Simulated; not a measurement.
# BaMg2P2 (P-3m1): equation of state

Aim: energy against volume of BaMg2P2 in PBE, for its equilibrium volume and stiffness.

All numbers are computed with an electronic-structure code; they aren't measurements. Logs are shortened: lines on timing, memory, paths and dates and some standing lists are left out, and cuts for length are marked.

### 1 Starting point

Symmetry: P-3m1, No. 164, trigonal system. The conventional cell has a = 4.374 Å, b = 4.374 Å, c = 7.627 Å, α = 90.00°, β = 90.00°, γ = 120.00°. Ba (site symmetry -3m) has 6 P at 3.30 Å as nearest neighbours. P (site symmetry 3m) has 4 Mg at 2.62 to 2.64 Å as nearest neighbours. Around Mg (site symmetry 3m) lie 4 P at 2.62 to 2.64 Å.

The cell comes from a database or a generator and needn't be the stable form of this composition.

### 2 Single point, PBE, 23.76 Å³/atom (volume scaled by 0.94)

The input, input.yaml:

```yaml
crystal:
  lattice:
    - [4.2849809926, 0.0, 0.0]
    - [-2.1424904963, 3.7109023943, 0.0]
    - [0.0, 0.0, 7.4709952007]
  atoms:
    - { symbol: Ba, position: [0.0, 0.0, 0.0] }
    - { symbol: P, position: [0.3333333333, 0.6666666667, 0.27875147] }
    - { symbol: P, position: [0.6666666667, 0.3333333333, 0.72124853] }
    - { symbol: Mg, position: [0.3333333333, 0.6666666667, 0.62186273] }
    - { symbol: Mg, position: [0.6666666667, 0.3333333333, 0.37813727] }
hamiltonian:
  xc: pbe
  pseudopotentials: { kind: paw }
kpoints:
  mp_grid: { grid: [7, 7, 4] }
scf:
  occupations: { method: fermi_dirac, width: 0.05 }
output:
  forces: true
  stress: true
  eigenvalues: true
  write_density: true
  write_potential: true
  elf: true
  volumetric_format: npy
```

Potentials or basis: built-in PAW.

Run with:

```sh
dft run input.yaml --threads 2 --pin off --max-ram 5120MiB --backend cpu --events-out ev --progress --plain --runs-dir out
```

Output:

```text
Warning: RAYON_NUM_THREADS=2 ignored (pool sized by the plan → 2); use --threads N
Engine: dft, aarch64-unknown-linux-gnu
Pseudopotentials: kind: paw
Pseudopotential: Ba, paw, valence charge 10, recommended cutoff 420 eV (normal), Ba.paw
Pseudopotential: P, paw, valence charge 5, recommended cutoff 420 eV (normal), P.paw
Pseudopotential: Mg, paw, valence charge 10, recommended cutoff 420 eV (normal), Mg.paw
Functional definition: PBE
  parameter kappa = 0.804
  parameter beta = 0.06672455060314922
  exchange = pbe_x(kappa = kappa, mu = beta*pi^2/3)
  correlation = pbe_c(beta = beta)
Crystal: 5 atoms, lattice volume = 118.797 Å³
Basis set: ecut = 420 eV, 2311 PW (Γ), exchange–correlation on 60×60×100 points (8 copies of the dense FFT grid, shifted against one another)
Bands: 25, of which v1, the nominal top of the filled ones, is band 20 counted from 1 (19 counted from 0)
Symmetry: 12 space group operations
Space group: P-3m1 (ITA 164), of the structure as read, at distance tolerance 4.9e-5 Å
k-points: 28 of 196
Non-local potential: Ba, projectors of the file, l = 0: 3, l = 1: 2, l = 2: 2, l = 3: 2
Non-local potential: P, projectors of the file, l = 0: 2, l = 1: 2, l = 2: 2
Non-local potential: Mg, projectors of the file, l = 0: 3, l = 1: 2, l = 2: 1
PAW form: soft (Blöchl's): semilocal exchange-correlation on the pseudo side does not see the compensation charge
PAW one-centre angular grid: Ba, 194 points (default); XC on 64 Gauss nodes
PAW one-centre angular grid: P, 110 points (default); XC on 64 Gauss nodes
PAW one-centre angular grid: Mg, 110 points (default); XC on 64 Gauss nodes
Initial density: superposition of atomic densities (neutral atoms: chi_scale 0, normalization atom), corrected by the library's trained network
Initial wavefunctions: pseudopotential atomic-orbital guess
Functional: x = pbe(κ = 0.804, μ = 0.2195149727645171), c = pbe(β = 0.06672455060314922)
SCF iter   1: F=—  HF=-11313.256610 eV  |F-HF|=—  |Δ(HF+E_count)|=         —  Δρ=1.33e-3  dr2=3.65e-3  ethr=1.77e-3  ⟨swp⟩=8.2  Hψ=3952  notcnv=0
preconditioner: auto → Resta (q_TF=auto, 2.276 Å⁻¹)  ε∞=3.9  [insulator: Δε(μ)=1.139 eV  Ē_g=9.431 eV  σ=0.050 eV  W_gap=1.00  n_scr=22 (ndim 8)  ℏωp=16.0 eV  f_vac=0.002  D(μ)=0.00/eV (n_scr^D=0)  ε∞_Penn≈3.9]
SCF iter   2: F=—  HF=-11313.254912 eV  |F-HF|=—  |Δ(HF+E_count)|=   1.70e-3  Δρ=7.94e-4  dr2=1.56e-3  ethr=9.12e-6  ⟨swp⟩=2.3  Hψ=1290  notcnv=0  defer=1
SCF iter   3: F=—  HF=-11313.254804 eV  |F-HF|=—  |Δ(HF+E_count)|=   1.08e-4  Δρ=3.27e-4  dr2=1.91e-4  ethr=3.91e-6  ⟨swp⟩=2.0  Hψ=851  notcnv=0  defer=2
SCF iter   4: F=—  HF=-11313.254863 eV  |F-HF|=—  |Δ(HF+E_count)|=   5.88e-5  Δρ=1.06e-4  dr2=3.80e-5  ethr=4.77e-7  ⟨swp⟩=2.4  Hψ=914  notcnv=0  defer=2
SCF iter   5: F=—  HF=-11313.254878 eV  |F-HF|=—  |Δ(HF+E_count)|=   1.51e-5  Δρ=2.46e-5  dr2=4.50e-6  ethr=9.49e-8  ⟨swp⟩=2.0  Hψ=876  notcnv=0  defer=2
SCF iter   6: F=—  HF=-11313.254877 eV  |F-HF|=—  |Δ(HF+E_count)|=   2.63e-7  Δρ=5.75e-6  dr2=1.22e-7  ethr=1.12e-8  ⟨swp⟩=2.0  Hψ=908  notcnv=0  defer=2
SCF iter   7: F=-11313.254877 eV  HF=-11313.254877 eV  |F-HF|=7.80e-10  |Δ(HF+E_count)|=   1.07e-8  Δρ=1.38e-6  dr2=6.76e-9  ethr=2.50e-10  ⟨swp⟩=13.1  Hψ=5790  notcnv=0
SCF 1 converged in 7 iterations: F = -11313.254877 eV  dr2 = 6.76e-9
SCF converged after 7 iterations
Free energy (F): -11313.254877 eV
Harris-Foulkes:  -11313.254877 eV  (|F-HF|=7.80e-10)
Internal energy: -11313.254877 eV  (E = F + TS)
E sigma→0 (E₀):  -11313.254877 eV
Entropy (-TS):   -0.000001 eV (-0.000 meV/atom)
Fermi energy:    7.318212 eV
--- Per-component energies (eV) ---
  E_band       = -708.021044
  E_kinetic    = 464.496003
  E_local      = -3907.389113  (includes V_loc(G=0)·N_el)
  E_nonlocal   = 316.235644
  E_hartree    = 1430.301440
  E_xc         = -352.255170
  E_vxc        = -336.188447  (∫ρ·V_xc dr)
  E_paw        = -6948.970486  (= ΣΔE_a)
  E_vpaw       = -105.778663  (= ΣTr[D̂ρ^β])
  E_aug_tail   = -0.000001  (compensation charges beyond the density's cutoff)
  E_ewald      = -2315.673194
  E_smearing   = -0.000001  (= −TS)
  E_closure    = -0.000000  (closes the sum)
  Σ components = -11313.254877   (vs F -11313.254877, Δ=0.00e0)
--- Forces (eV/Å), atoms counted from 1 ---
  atom   1  Ba    -0.00000000    -0.00000000     0.00000000
  atom   2  P      0.00000000     0.00000000    -0.32930342
  atom   3  P      0.00000000    -0.00000000     0.32930342
  atom   4  Mg     0.00000000     0.00000000     0.11339036
  atom   5  Mg     0.00000000    -0.00000000    -0.11339036
  max |Σ_I F_I| component: 5.55e-17 eV/Å
--- Stress (GPa, compression-positive) ---
        3.709438       0.000000       0.000000
       -0.000000       3.709438      -0.000000
        0.000000      -0.000000       4.025275
  P = ⅓ Tr σ = 3.8147 GPa (38.147 kbar)
--- Band table (eV; the first three rows and the last of 28) ---
  k-point 0: bands = ["-67.9830", "-67.9804", "-34.7502", "-34.7390", "-34.7376", "-34.7376", "-34.7271", "-34.7271", "-20.0621", "-5.6944", "-5.1171", "-5.1171", "-2.9767", "-1.5212", "3.4352", "5.9258", "5.9258", "6.7182", "6.7609", "6.7609", "8.8245", "9.6027", "9.6707", "10.3275", "10.3275"]
  k-point 1: bands = ["-67.9830", "-67.9804", "-34.7502", "-34.7390", "-34.7376", "-34.7376", "-34.7271", "-34.7271", "-20.0620", "-5.7149", "-5.1171", "-5.1171", "-2.7842", "-1.7629", "3.7735", "5.9879", "6.0193", "6.0193", "6.5981", "6.5981", "9.1294", "9.9072", "10.0050", "10.1737", "10.1737"]
  k-point 2: bands = ["-67.9830", "-67.9804", "-34.7502", "-34.7390", "-34.7376", "-34.7376", "-34.7271", "-34.7271", "-20.0620", "-5.7347", "-5.1170", "-5.1170", "-2.3723", "-2.2202", "4.3522", "5.1701", "6.2535", "6.2535", "6.3002", "6.3002", "9.1045", "10.0563", "10.0563", "10.1367", "10.8824"]
  k-point 27: bands = ["-67.9820", "-67.9815", "-34.7488", "-34.7476", "-34.7397", "-34.7300", "-34.7285", "-34.7259", "-20.0035", "-5.7141", "-5.5178", "-5.3350", "-1.9357", "-1.6625", "3.7987", "3.8659", "4.6392", "5.1658", "5.3525", "5.7408", "9.2971", "9.6791", "10.9691", "11.5895", "12.1785"]
```

Wall time 3.6 s (2 threads of Arm Neoverse V1, shared host); peak memory 0.41 GiB.

Results:

```yaml
Free_energy: -11313.2549 eV
Pressure: 3.8 GPa
Largest_force: 0.329 eV/Å
Band_gap_on_the_k_mesh: 1.16 eV, indirect (least direct gap 1.76 eV)
```

Caveat: odd divisions of the mesh miss points on the zone boundary, where band edges often lie, so the gap on the mesh can be too wide; spin-orbit coupling is left out, which moves the levels of the heavy elements.

### 3 Single point, PBE, 24.26 Å³/atom (volume scaled by 0.96)

input.yaml, as its differences from that of step 2:

```diff
@@ -2,5 +2,5 @@
   lattice:
-    - [4.2849809926, 0.0, 0.0]
-    - [-2.1424904963, 3.7109023943, 0.0]
-    - [0.0, 0.0, 7.4709952007]
+    - [4.3151579093, 0.0, 0.0]
+    - [-2.1575789546, 3.7370363708, 0.0]
+    - [0.0, 0.0, 7.5236095765]
   atoms:
@@ -22,5 +22 @@
   eigenvalues: true
-  write_density: true
-  write_potential: true
-  elf: true
-  volumetric_format: npy
```

Potentials or basis: built-in PAW.

Run with:

```sh
dft run input.yaml --threads 2 --pin off --max-ram 5120MiB --backend cpu --events-out ev --progress --plain --runs-dir out
```

Wall time 2.8 s (2 threads of Arm Neoverse V1, shared host); peak memory 0.4 GiB.

The run converged. Its results:

| Item | Value |
| --- | --- |
| Free energy | -11313.3041 eV |
| Pressure | 2.5 GPa |
| Largest force | 0.276 eV/Å |
| Band gap on the k mesh | 1.18 eV, indirect (least direct gap 1.78 eV) |

Caveat: odd divisions of the mesh miss points on the zone boundary, where band edges often lie, so the gap on the mesh can be too wide; spin-orbit coupling is left out, which moves the levels of the heavy elements.

### 4 Single point, PBE, 24.77 Å³/atom (volume scaled by 0.98)

input.yaml, as its differences from that of step 3:

```diff
@@ -2,5 +2,5 @@
   lattice:
-    - [4.3151579093, 0.0, 0.0]
-    - [-2.1575789546, 3.7370363708, 0.0]
-    - [0.0, 0.0, 7.5236095765]
+    - [4.3449185595, 0.0, 0.0]
+    - [-2.1724592797, 3.7628098499, 0.0]
+    - [0.0, 0.0, 7.5754981788]
   atoms:
```

Run with:

```sh
dft run input.yaml --threads 2 --pin off --max-ram 5120MiB --backend cpu --events-out ev --progress --plain --runs-dir out
```

Wall time 3.4 s (2 threads of Arm Neoverse V1, shared host); peak memory 0.41 GiB.

Results (log left out):

```yaml
Free_energy: -11313.3330 eV
Pressure: 1.2 GPa
Largest_force: 0.226 eV/Å
Band_gap_on_the_k_mesh: 1.20 eV, indirect (least direct gap 1.81 eV)
```

Caveat: odd divisions of the mesh miss points on the zone boundary, where band edges often lie, so the gap on the mesh can be too wide; spin-orbit coupling is left out, which moves the levels of the heavy elements.

### 5 Single point, PBE, 25.28 Å³/atom

input.yaml, as its differences from that of step 4:

```diff
@@ -2,5 +2,5 @@
   lattice:
-    - [4.3449185595, 0.0, 0.0]
-    - [-2.1724592797, 3.7628098499, 0.0]
-    - [0.0, 0.0, 7.5754981788]
+    - [4.3742770079, 0.0, 0.0]
+    - [-2.1871385039, 3.788235012, 0.0]
+    - [0.0, 0.0, 7.62668553]
   atoms:
@@ -22 +22,5 @@
   eigenvalues: true
+  write_density: true
+  write_potential: true
+  elf: true
+  volumetric_format: npy
```

Run with:

```sh
dft run input.yaml --threads 2 --pin off --max-ram 5120MiB --backend cpu --events-out ev --progress --plain --runs-dir out
```

Run time: 4.2 s. Hardware: 2 threads of Arm Neoverse V1, shared host; peak memory 0.41 GiB.

The run converged. Its results:

| Item | Value |
| --- | --- |
| Free energy | -11313.3435 eV |
| Pressure | 0.1 GPa |
| Largest force | 0.179 eV/Å |
| Band gap on the k mesh | 1.22 eV, indirect (least direct gap 1.83 eV) |

Caveat: odd divisions of the mesh miss points on the zone boundary, where band edges often lie, so the gap on the mesh can be too wide; spin-orbit coupling is left out, which moves the levels of the heavy elements.

### 6 Single point, PBE, 25.78 Å³/atom (volume scaled by 1.02)

input.yaml, as its differences from that of step 5:

```diff
@@ -2,5 +2,5 @@
   lattice:
-    - [4.3742770079, 0.0, 0.0]
-    - [-2.1871385039, 3.788235012, 0.0]
-    - [0.0, 0.0, 7.62668553]
+    - [4.4032465741, 0.0, 0.0]
+    - [-2.201623287, 3.8133233922, 0.0]
+    - [0.0, 0.0, 7.6771948532]
   atoms:
```

Potentials or basis: built-in PAW.

Run with:

```sh
dft run input.yaml --threads 2 --pin off --max-ram 5120MiB --backend cpu --events-out ev --progress --plain --runs-dir out
```

It took 4.2 s on 2 threads of Arm Neoverse V1, shared host; peak memory 0.42 GiB.

The run converged. Its results:

```yaml
Free_energy: -11313.3373 eV
Pressure: -0.9 GPa
Largest_force: 0.135 eV/Å
Band_gap_on_the_k_mesh: 1.24 eV, indirect (least direct gap 1.82 eV)
```

Caveat: odd divisions of the mesh miss points on the zone boundary, where band edges often lie, so the gap on the mesh can be too wide; spin-orbit coupling is left out, which moves the levels of the heavy elements.

### 7 Single point, PBE, 26.29 Å³/atom (volume scaled by 1.04)

input.yaml, as its differences from that of step 6:

```diff
@@ -2,5 +2,5 @@
   lattice:
-    - [4.4032465741, 0.0, 0.0]
-    - [-2.201623287, 3.8133233922, 0.0]
-    - [0.0, 0.0, 7.6771948532]
+    - [4.4318398855, 0.0, 0.0]
+    - [-2.2159199427, 3.8380859263, 0.0]
+    - [0.0, 0.0, 7.7270481647]
   atoms:
```

Run with:

```sh
dft run input.yaml --threads 2 --pin off --max-ram 5120MiB --backend cpu --events-out ev --progress --plain --runs-dir out
```

Run time: 4.5 s. Hardware: 2 threads of Arm Neoverse V1, shared host; peak memory 0.41 GiB.

It converged, with:

```yaml
Free_energy: -11313.3161 eV
Pressure: -1.8 GPa
Largest_force: 0.094 eV/Å
Band_gap_on_the_k_mesh: 1.26 eV, indirect (least direct gap 1.75 eV)
```

Caveat: odd divisions of the mesh miss points on the zone boundary, where band edges often lie, so the gap on the mesh can be too wide; spin-orbit coupling is left out, which moves the levels of the heavy elements.

### 8 Single point, PBE, 26.79 Å³/atom (volume scaled by 1.06)

input.yaml, as its differences from that of step 7:

```diff
@@ -2,5 +2,5 @@
   lattice:
-    - [4.4318398855, 0.0, 0.0]
-    - [-2.2159199427, 3.8380859263, 0.0]
-    - [0.0, 0.0, 7.7270481647]
+    - [4.4600689261, 0.0, 0.0]
+    - [-2.230034463, 3.8625329926, 0.0]
+    - [0.0, 0.0, 7.776266359]
   atoms:
@@ -22,5 +22 @@
   eigenvalues: true
-  write_density: true
-  write_potential: true
-  elf: true
-  volumetric_format: npy
```

Potentials or basis: built-in PAW.

Run with:

```sh
dft run input.yaml --threads 2 --pin off --max-ram 5120MiB --backend cpu --events-out ev --progress --plain --runs-dir out
```

Output:

```text
Warning: RAYON_NUM_THREADS=2 ignored (pool sized by the plan → 2); use --threads N
Engine: dft, aarch64-unknown-linux-gnu
Pseudopotentials: kind: paw
Pseudopotential: Ba, paw, valence charge 10, recommended cutoff 420 eV (normal), Ba.paw
Pseudopotential: P, paw, valence charge 5, recommended cutoff 420 eV (normal), P.paw
Pseudopotential: Mg, paw, valence charge 10, recommended cutoff 420 eV (normal), Mg.paw
Functional definition: PBE
  parameter kappa = 0.804
  parameter beta = 0.06672455060314922
  exchange = pbe_x(kappa = kappa, mu = beta*pi^2/3)
  correlation = pbe_c(beta = beta)
Crystal: 5 atoms, lattice volume = 133.963 Å³
Basis set: ecut = 420 eV, 2623 PW (Γ), exchange–correlation on 60×60×108 points (8 copies of the dense FFT grid, shifted against one another)
Bands: 25, of which v1, the nominal top of the filled ones, is band 20 counted from 1 (19 counted from 0)
Symmetry: 12 space group operations
Space group: P-3m1 (ITA 164), of the structure as read, at distance tolerance 5.1e-5 Å
k-points: 28 of 196
Non-local potential: Ba, projectors of the file, l = 0: 3, l = 1: 2, l = 2: 2, l = 3: 2
Non-local potential: P, projectors of the file, l = 0: 2, l = 1: 2, l = 2: 2
Non-local potential: Mg, projectors of the file, l = 0: 3, l = 1: 2, l = 2: 1
PAW form: soft (Blöchl's): semilocal exchange-correlation on the pseudo side does not see the compensation charge
PAW one-centre angular grid: Ba, 194 points (default); XC on 64 Gauss nodes
PAW one-centre angular grid: P, 110 points (default); XC on 64 Gauss nodes
PAW one-centre angular grid: Mg, 110 points (default); XC on 64 Gauss nodes
Initial density: superposition of atomic densities (neutral atoms: chi_scale 0, normalization atom), corrected by the library's trained network
Initial wavefunctions: pseudopotential atomic-orbital guess
Functional: x = pbe(κ = 0.804, μ = 0.2195149727645171), c = pbe(β = 0.06672455060314922)
SCF iter   1: F=—  HF=-11313.283403 eV  |F-HF|=—  |Δ(HF+E_count)|=         —  Δρ=1.50e-3  dr2=7.32e-3  ethr=1.77e-3  ⟨swp⟩=8.4  Hψ=3971  notcnv=0
preconditioner: auto → Resta (q_TF=auto, 2.231 Å⁻¹)  ε∞=3.7  [insulator: Δε(μ)=1.249 eV  Ē_g=9.170 eV  σ=0.050 eV  W_gap=1.00  n_scr=22 (ndim 8)  ℏωp=15.0 eV  f_vac=0.006  D(μ)=0.00/eV (n_scr^D=0)  ε∞_Penn≈3.7]
SCF iter   2: F=—  HF=-11313.281465 eV  |F-HF|=—  |Δ(HF+E_count)|=   1.94e-3  Δρ=8.28e-4  dr2=1.95e-3  ethr=1.83e-5  ⟨swp⟩=2.5  Hψ=1599  notcnv=0  defer=10
SCF iter   3: F=—  HF=-11313.281358 eV  |F-HF|=—  |Δ(HF+E_count)|=   1.07e-4  Δρ=3.96e-4  dr2=2.80e-4  ethr=4.88e-6  ⟨swp⟩=2.0  Hψ=873  notcnv=0  defer=10
SCF iter   4: F=—  HF=-11313.281474 eV  |F-HF|=—  |Δ(HF+E_count)|=   1.16e-4  Δρ=1.24e-4  dr2=3.86e-5  ethr=7.00e-7  ⟨swp⟩=2.1  Hψ=1012  notcnv=0  defer=10
SCF iter   5: F=—  HF=-11313.281468 eV  |F-HF|=—  |Δ(HF+E_count)|=   6.27e-6  Δρ=2.25e-5  dr2=2.36e-6  ethr=9.65e-8  ⟨swp⟩=2.0  Hψ=922  notcnv=0  defer=10
SCF iter   6: F=—  HF=-11313.281469 eV  |F-HF|=—  |Δ(HF+E_count)|=   9.03e-7  Δρ=8.16e-6  dr2=1.02e-7  ethr=5.91e-9  ⟨swp⟩=2.1  Hψ=1107  notcnv=0  defer=10
SCF iter   7: F=-11313.281469 eV  HF=-11313.281469 eV  |F-HF|=7.23e-9  |Δ(HF+E_count)|=   8.57e-8  Δρ=2.00e-6  dr2=9.65e-9  ethr=2.50e-10  ⟨swp⟩=9.4  Hψ=3937  notcnv=0
SCF 1 converged in 7 iterations: F = -11313.281469 eV  dr2 = 9.65e-9
SCF converged after 7 iterations
Free energy (F): -11313.281469 eV
Harris-Foulkes:  -11313.281469 eV  (|F-HF|=7.23e-9)
Internal energy: -11313.281469 eV  (E = F + TS)
E sigma→0 (E₀):  -11313.281469 eV
Entropy (-TS):   -0.000000 eV (-0.000 meV/atom)
Fermi energy:    6.267754 eV
--- Per-component energies (eV) ---
  E_band       = -757.624179
  E_kinetic    = 457.113153
  E_local      = -4033.921752  (includes V_loc(G=0)·N_el)
  E_nonlocal   = 315.004613
  E_hartree    = 1471.590956
  E_xc         = -348.843203
  E_vxc        = -331.638367  (∫ρ·V_xc dr)
  E_paw        = -6949.457905  (= ΣΔE_a)
  E_vpaw       = -107.367235  (= ΣTr[D̂ρ^β])
  E_aug_tail   = -0.000004  (compensation charges beyond the density's cutoff)
  E_ewald      = -2224.767326
  E_smearing   = -0.000000  (= −TS)
  E_closure    = -0.000000  (closes the sum)
  Σ components = -11313.281469   (vs F -11313.281469, Δ=0.00e0)
--- Forces (eV/Å), atoms counted from 1 ---
  atom   1  Ba     0.00000000    -0.00000000     0.00000000
  atom   2  P     -0.00000000     0.00000000    -0.05500083
  atom   3  P      0.00000000    -0.00000000     0.05500083
  atom   4  Mg    -0.00000000     0.00000000     0.01458447
  atom   5  Mg     0.00000000    -0.00000000    -0.01458447
  max |Σ_I F_I| component: 6.94e-18 eV/Å
--- Stress (GPa, compression-positive) ---
       -2.476259       0.000000       0.000000
        0.000000      -2.476259       0.000000
        0.000000       0.000000      -2.842100
  P = ⅓ Tr σ = -2.5982 GPa (-25.982 kbar)
--- Band table (eV; the first three rows and the last of 28) ---
  k-point 0: bands = ["-69.4105", "-69.4091", "-36.1737", "-36.1667", "-36.1636", "-36.1636", "-36.1570", "-36.1570", "-21.5275", "-6.9189", "-6.6079", "-6.6079", "-3.7053", "-2.6496", "2.5639", "4.9207", "4.9207", "5.5711", "5.6550", "5.6550", "7.3314", "8.1087", "8.2767", "9.0966", "9.0966"]
  k-point 1: bands = ["-69.4105", "-69.4091", "-36.1737", "-36.1667", "-36.1636", "-36.1636", "-36.1570", "-36.1570", "-21.5275", "-6.9263", "-6.6079", "-6.6079", "-3.5734", "-2.8157", "2.8401", "4.8765", "5.0047", "5.0047", "5.5141", "5.5141", "7.8438", "8.1409", "8.6176", "8.9718", "8.9718"]
  k-point 2: bands = ["-69.4105", "-69.4091", "-36.1737", "-36.1667", "-36.1636", "-36.1636", "-36.1570", "-36.1570", "-21.5275", "-6.9337", "-6.6079", "-6.6079", "-3.3235", "-3.0982", "3.3015", "4.1644", "5.2320", "5.2320", "5.2339", "5.2339", "7.7957", "8.5547", "8.8731", "8.8731", "9.1944"]
  k-point 27: bands = ["-69.4099", "-69.4096", "-36.1725", "-36.1716", "-36.1648", "-36.1593", "-36.1582", "-36.1563", "-21.4941", "-6.9888", "-6.8620", "-6.7163", "-2.8735", "-2.6769", "2.8769", "2.9056", "3.7319", "4.2090", "4.4039", "4.7392", "8.0998", "8.4289", "9.7285", "10.1800", "10.6284"]
```

It took 3.7 s on 2 threads of Arm Neoverse V1, shared host; peak memory 0.41 GiB.

What came out:

| Quantity | Value |
| --- | --- |
| Free energy | -11313.2815 eV |
| Pressure | -2.6 GPa |
| Largest force | 0.055 eV/Å |
| Band gap on the k mesh | 1.27 eV, indirect (least direct gap 1.68 eV) |

Caveat: odd divisions of the mesh miss points on the zone boundary, where band edges often lie, so the gap on the mesh can be too wide; spin-orbit coupling is left out, which moves the levels of the heavy elements.

### 9 Equation of state, PBE

Potentials or basis: built-in PAW.

This step only gathers the single runs of the series.

Results:

```
Equilibrium volume                        : 25.33 Å³/atom
Bulk modulus at fixed shape and positions : 52 GPa
Pressure derivative of the bulk modulus   : 4.1
```

Energy against volume, from the lowest point:
```csv
volume (Å³/atom),energy (meV/atom)
23.759,17.71
24.265,7.86
24.771,2.09
25.276,0.00
25.782,1.23
26.287,5.46
26.793,12.40
```

Caveat: the cell was scaled at fixed shape and fractional positions, which overstates the stiffness of a crystal with free parameters, most of all of layers and chains. Spin-orbit coupling is left out, which matters for the levels of Ba.
